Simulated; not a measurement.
The system is ZnAg.

```
Ag Zn
1.0
     3.15600    0.00000    0.00000
     0.00000    3.15600    0.00000
     0.00000    0.00000    3.15600
Ag Zn
1 1
Cartesian
  0.0000 0.0000 0.0000
  1.5780 1.5780 1.5780
```

Base run:

| Quantity | Value |
| --- | --- |
| Program | unnamed code |
| Functional | r2SCAN |
| Potentials or basis | all-electron LAPW, scalar-relativistic |
| Cutoff | 261 eV |
| Density cutoff | 1045 eV |
| Basis error allowed | 0.001 eV/atom |
| k mesh | 8 × 8 × 8 |
| Occupations | fermi-dirac, width 0.05 eV |
| Spin | no spin polarisation |

Its results: pressure -1.2 GPa.

Question: The run is repeated on the same cell with these changes: functional from r2SCAN to LDA. What comes out?

Answer: Pressure -7.9 GPa.

Not every run made on this cell is shown here.

Time and hardware: of two timed runs behind this (inputs of 2 atoms), the shorter took 11 s of wall time and the longer 15 s, on one thread of Arm Neoverse V2. The hosts were shared, and the program was a development build.
